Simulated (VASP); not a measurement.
Crystal: HfS2.

```xyz
3
Lattice="3.6397 0.0000 0.0000 -1.8198 3.1520 0.0000 0.0000 0.0000 6.0556" Properties=species:S:1:pos:R:3 pbc="T T T"
Hf    0.0000    0.0000    0.0000
S     0.0000    2.1014    1.4294
S     1.8198    1.0507    4.6262
```

The cell is a database's computed one.

| Item | Value |
| --- | --- |
| Program | VASP 6.6.1 |
| Task | relaxation of cell and atoms |
| Functional | vdW-DF-cx |
| Potentials or basis | VASP PAW PBE potentials, release 64 (Hf_pv, S) |
| Cutoff | 600 eV |
| k mesh | 8 × 8 × 5 |
| Occupations | fermi-dirac, width 0.05 eV |
| Spin | no spin polarisation |

At the start: pressure -1.1 GPa; volume 23.16 Å³/atom.

Question: How do energy, volume and symmetry change on relaxing?

Answer: Over 18 steps the energy falls by 7.8 meV/atom and the volume is 21.73 Å³/atom (-6.1 %); space group P-3m1 (No. 164, to 0.05 Å).

Step by step:
```
step  energy change (eV)  largest force (eV/Å)  pressure (GPa)  volume (Å³)
   1              0.0000                0.1308           -1.12        69.47
   2             -0.0061                0.3104            0.92        67.85
   3             -0.0067                0.2697            0.46        68.20
   4             -0.0116                0.0761           -0.08        67.99
   5             -0.0116                0.0537           -0.14        67.96
   6             -0.0134                0.0487           -0.17        67.73
   7             -0.0180                0.0315           -0.26        67.05
   8             -0.0227                0.0042           -0.35        65.68
   9             -0.0178                0.2081            1.73        64.05
  10             -0.0231                0.0388            0.07        65.34
  11             -0.0232                0.0090            0.04        65.10
  12             -0.0233                0.0087            0.07        65.19
  13             -0.0233                0.0106            0.07        65.20
  14             -0.0231                0.0374           -0.34        65.38
  15             -0.0233                0.0017           -0.03        65.23
  16             -0.0233                0.0024           -0.03        65.23
  17             -0.0233                0.0047           -0.03        65.22
  18             -0.0233                0.0033           -0.03        65.20
```

Final structure:
```xyz
3
Lattice="3.5961 0.0000 0.0000 -1.7980 3.1143 0.0000 0.0000 0.0000 5.8219" Properties=species:S:1:pos:R:3 pbc="T T T"
Hf    0.0000    0.0000    0.0000
S     0.0000    2.0762    1.4558
S     1.7980    1.0381    4.3661
```

Caveat: the PAW data sets were made with another functional, which shifts forces and pressure a little.

Timing: the vdW-DF-cx cell relaxation behind this (3 atoms in its input) took 13 min (wall time) on one MPI rank of Intel Xeon 6975P-C (Granite Rapids). Launch command: `mpirun -np 1 vasp_std > vasp.out`. The host was shared with other jobs, which can slow a run.
